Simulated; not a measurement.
Relaxed bulk TaN, space group P-6m2 (No. 187):

```cif
data_structure
_symmetry_space_group_name_H-M 'P-6m2'
_symmetry_Int_Tables_number 187
_cell_length_a 2.9240
_cell_length_b 2.9240
_cell_length_c 2.8707
_cell_angle_alpha 90.000
_cell_angle_beta 90.000
_cell_angle_gamma 120.000
_cell_volume 21.26
loop_
_atom_site_label
_atom_site_type_symbol
_atom_site_symmetry_multiplicity
_atom_site_Wyckoff_symbol
_atom_site_fract_x
_atom_site_fract_y
_atom_site_fract_z
_atom_site_occupancy
Ta1 Ta 1 d 0.33333 0.66667 0.50000 1
N1 N 1 a 0.00000 0.00000 0.00000 1
```

The calculation used DFT PBEsol, scalar-relativistic, plane waves, PAW. Cutoff 420 eV, k spacing 0.19 to 0.25 Å⁻¹, dipole correction; no spin polarisation.

Slabs with different planes and terminations (top/bottom plane) are cut from it in 1×1 cells and relaxed. Each holds whole formula units counted by Ta and an excess Δn of N (negative: a deficit); ΔE is its energy over those formula units in the bulk and the excess in the standard state of N. The formation energy of TaN is -2.674 eV a formula unit (uncorrected), so Δμ(N) runs from -2.674 eV to 0 if no other compound intervenes.

```csv
slab,A (Å²),Δn(N),ΔE (eV)
"(201) TaN/TaN, Ta10N10",18.35,0,7.465
"(100) Ta/N, Ta5N5",8.39,0,3.181
"(110) TaN/TaN, Ta8N8",14.54,0,6.312
"(100) N/Ta, Ta5N5",8.39,0,6.493
"(001) Ta/Ta, Ta5N4",7.40,-1.00,5.839
"(101) Ta/N, Ta6N6",11.19,0,6.845
"(101) N/Ta, Ta6N6",11.19,0,4.761
```

Q: Work out each slab's surface energy at the N-rich and N-poor ends.

A: γ = [ΔE − Δn·Δμ(N)]/(2A) × 16.02 J/m² per eV/Å², the mean of both faces:

```csv
slab,N-rich (J/m²),N-poor (J/m²)
"(201) TaN/TaN, Ta10N10",3.26,3.26
"(100) Ta/N, Ta5N5",3.04,3.04
"(110) TaN/TaN, Ta8N8",3.48,3.48
"(100) N/Ta, Ta5N5",6.20,6.20
"(001) Ta/Ta, Ta5N4",6.32,3.43
"(101) Ta/N, Ta6N6",4.90,4.90
"(101) N/Ta, Ta6N6",3.41,3.41
```

Q: Does the lowest surface change with the conditions?

A: No: among these slabs (100) Ta/N, Ta5N5 is lowest at both ends, and since each γ is a straight line in Δμ, throughout the range.

Only the planes named were cut, so another facet can lie lower still. Reconstructions in larger cells weren't sought.

The reference crystal is a form of TaN, which isn't its usual structure.

The stoichiometric slabs differ mainly in how many Ta–N bonds the cut severs per area. Both (100) slabs expose one Ta and one N face, yet their mean energies are 3.04 and 6.20 J/m². Ta/N is cut across the wide spacing between planes and N/Ta through the narrow one, where many more bonds cross. The same geometry puts (101) N/Ta below (101) Ta/N, so the order of the labels matters more than the elements exposed. Bond counting isn't exact: (201) lies slightly below (101) N/Ta although its cut is marginally denser in bonds, probably because relaxation and rehybridisation of the Ta 5d–N 2p states differ between them.

Ta-terminated (001) is the only slab that responds to the nitrogen potential. Its N deficit costs less as nitrogen becomes scarce, which brings it from 6.32 to 3.43 J/m², still above (100) Ta/N. The opposite case, an N-terminated (001) slab with excess N, is absent, so the N-rich end is the less securely settled.

Cost: 22 of the runs behind this needed 1.2 s to 20 min of wall time each (median 83 s), on 1 to 4 threads of various Arm Neoverse and Intel Xeon processors (where recorded). For example: PBEsol single point (12 runs, 2 to 20 atoms), 2.7 s to 4.1 min each on 1 to 2 threads; PBEsol cell relaxation (2 atoms), 2.6 min on one thread; PBEsol relaxation (7 runs, 9 to 20 atoms), 74 s to 20 min each on 1 to 2 threads. Launch command of the longest: `dft run input.yaml --threads 1 --pin off --max-ram 2560MiB --backend cpu --events-out ev --progress --plain --runs-dir out`. Each time covers all that its run computed. Some hosts were shared with other jobs. The program was a development build.
